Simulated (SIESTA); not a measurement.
The system is Mg5Se.

```
Se Mg
1.0
     5.42047   -1.72051    0.00000
     5.42047    1.72051    0.00000
    -2.39049    0.00000    7.55143
Se Mg
1 5
Cartesian
  4.6410 0.0000 5.3126
  1.4222 0.0000 5.0820
  9.2141 0.0000 3.4314
  6.4239 0.0000 2.2025
  3.4319 0.0000 0.7904
  -1.9870 0.0000 7.0939
```

The cell comes from a database or a generator and needn't be the stable form of this composition.

```yaml
Program: SIESTA 5.4.2
Task: single point
Functional: PBEsol
Potentials_or_basis: PseudoDojo 0.4 standard (PBEsol files)
Basis: DZP (energy shift 0.003 Ry; two zetas on semicore shells)
Grid_cutoff: 800 Ry
Energy_shift: 0.003 Ry
k_mesh: 8 × 8 × 4
Occupations: fermi-dirac, width 0.05 eV
Spin: no spin polarisation
```

On this cell: pressure 0.4 GPa; largest force 0.134 eV/Å; band gap on the k mesh none (metal or under the smearing width).

The same run follows on a disturbed copy (atoms moved at random, drawn with an rms of 0.05 Å):

```
CELL_PARAMETERS angstrom
5.42047 -1.72051 0.00000
5.42047 1.72051 0.00000
-2.39049 0.00000 7.55143
ATOMIC_POSITIONS crystal
Se 0.57849 0.57759 0.70673
Mg 0.28275 0.28379 0.67318
Mg 0.95824 0.94095 0.44737
Mg 0.65552 0.66154 0.29073
Mg 0.33661 0.34038 0.10963
Mg 0.00178 0.03747 0.94163
```

**Question.** What does the disturbed cell give?

**Answer.** The energy (extrapolated to zero smearing) moves by +4.5 meV/atom; pressure 0.2 GPa; largest force 0.315 eV/Å; band gap on the k mesh none (metal or under the smearing width).

Forces on the atoms (eV/Å):
```
Se   0.178  0.037 -0.054
Mg  -0.128  0.016 -0.057
Mg   0.135  0.089  0.244
Mg  -0.152  0.013  0.140
Mg  -0.040  0.003 -0.312
Mg   0.010 -0.158  0.040
```

Stress tensor (GPa, compression positive):
```
-0.36 -0.03  0.10
-0.03  0.87 -0.18
 0.10 -0.18  0.18
```

Caveats: the basis of atomic orbitals isn't converged, which shifts pressures, moduli and gaps.

Time and hardware: of two timed runs behind this (PBEsol single point; inputs of 6 atoms), the shorter needed 1.9 min of wall time and the longer 2.1 min, on one thread of Intel Xeon 6975P-C (Granite Rapids). Launch command: `siesta Mg5Se.fdf > Mg5Se.out 2>&1`. The hosts were shared with other jobs.
